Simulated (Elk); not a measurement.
## Doping BaSbPt through the nuclear charge of Pt

Fractional nuclear charges stand for the mean of neighbouring elements (the virtual-crystal approximation); no such atom exists.

The cell is held:

```
cell (Å)
  4.5680 0.0000 0.0000
  -2.2840 3.9560 0.0000
  0.0000 0.0000 4.9864
atom  nuclear charge  fractional position
  1  56.00  0.0000 0.0000 0.0000
  2  51.00  0.6667 0.3333 0.5000
  3  78.00  0.3333 0.6667 0.5000
```

The cell is Materials Project entry mp-8606, used as a structure alone.

Level of theory: DFT with LDA, scalar-relativistic, in Elk 11.2.3 (with local patches); a Γ-centred 8×8×7 k mesh, Fermi–Dirac smearing of 0.054 eV, R·Kmax = 7.5, lmax = 8, sphere radii Ba 2.45, Sb 2.27, Pt 2.45 bohr, no spin polarisation. all-electron APW+lo with Dirac cores.

Spin–orbit coupling is left out of the bands (the Dirac cores keep it), which matters for the heavy atoms. Elk's basis wasn't converged run by run.

Atom 3 changes charge, and the electrons follow. A fractional atom takes the basis of the next heavier element. The Ba 4p3/2 level counts as depth below the Fermi level (valence top where gapped). N(EF) comes from the interpolated density of states, gaps from the mesh and a band path.

```tsv
charges	gap (eV)	N(EF), interpolated DOS (states/eV/atom)	sphere electrons − Z, atom 3	interstitial electrons	Ba 4p3/2 (eV)
77.70 (Ir–Pt)	0.00	0.87	-1.679	7.667	169.43
77.85 (Ir–Pt)	0.00	0.80	-1.663	?	169.43
78.00 (Pt)	0.00	0.75	-1.649	7.633	169.43
78.05 (Pt–Au)	0.00	0.72	-1.645	7.628	169.44
78.15 (Pt–Au)	0.00	0.63	-1.637	7.618	169.46
host + 0.15 e on a uniform background	0.00	0.62	-1.628	?	169.58
```

**Question.** What belongs in the row "77.85 (Ir–Pt)", column "interstitial electrons"?

**Answer.** 7.650.

**Question.** What belongs in the row "host + 0.15 e on a uniform background", column "interstitial electrons"?

**Answer.** 7.734.

**Question.** Test the rigid-band picture on the row 78.05 (Pt–Au).

**Answer.** It adds 0.05 electrons a cell. With a mean N(EF) of 2.21 states/eV a cell, rigid bands would move the Fermi level by +0.02 eV. The Ba 4p3/2 level deepens by +0.01 eV. The two needn't agree, since the added charge also shifts the potential at the watched atom.

Timing: 6 timed runs behind this (inputs of 3 atoms) needed 3.9 to 4.2 min of wall time each (median 4.1 min), on one thread of Arm Neoverse N1. Launch command: `OMP_NUM_THREADS=1 elk`. The machines were shared with other jobs.
